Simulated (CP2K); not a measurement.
Crystal: LiO.

```
O Li
1.0
     2.53812    0.00000    0.00000
     0.00000    2.53812    0.00000
     0.00000    0.00000    2.53812
O Li
1 1
Direct
  0.00000 0.00000 0.00000
  0.50000 0.50000 0.50000
```

The cell comes from a database or a generator and needn't be the stable form of this composition.

- Program: CP2K 2026.2
- Task: single point
- Functional: PBE
- Potentials or basis: POTENTIAL_UZH O GTH-PBE-q6, Li GTH-PBE-q3; TZVP-MOLOPT-PBE-GTH basis
- Density cutoff: 8163 eV
- k mesh: 10 × 10 × 10
- Occupations: fermi-dirac, width 0.05 eV
- Spin: no spin polarisation

On this cell: pressure -3.8 GPa; largest force zero by symmetry; band gap on the k mesh none (metal or under the smearing width).

The same run follows on a disturbed copy (atoms moved at random, drawn with an rms of 0.05 Å):

```
O Li
1.0
     2.53812    0.00000    0.00000
     0.00000    2.53812    0.00000
     0.00000    0.00000    2.53812
O Li
1 1
Direct
  0.99452 0.00908 0.99971
  0.48069 0.49336 0.50231
```

**Question.** What does the disturbed cell give?

**Answer.** The energy (extrapolated to zero smearing) moves by +1.5 meV/atom; pressure -3.7 GPa; largest force 0.088 eV/Å; band gap on the k mesh none (metal or under the smearing width).

Forces in eV/Å, atoms in the order of the input:
```
O   -0.007 -0.087  0.012
Li   0.048  0.054 -0.009
```

Stress tensor (GPa, compression positive):
```
-3.75  0.10 -0.02
 0.10 -3.83 -0.02
-0.02 -0.02 -3.63
```

The forces don't sum to zero, so they hold noise of the program's grid.

Caveats: the basis of atomic orbitals isn't converged, which shifts pressures, moduli and gaps; an odd number of electrons without spin polarisation forces a metal; a magnetic or distorted state may lie lower.

Timing: of two timed runs behind this (PBE single point; inputs of 2 atoms), the shorter took 26 s of wall time and the longer 42 s, on one thread of Intel Xeon 6975P-C (Granite Rapids). Launch command: `OMP_NUM_THREADS=1 cp2k.psmp -i lio_scf.inp -o lio_scf.out`. The hosts were shared with other jobs, which can slow a run.
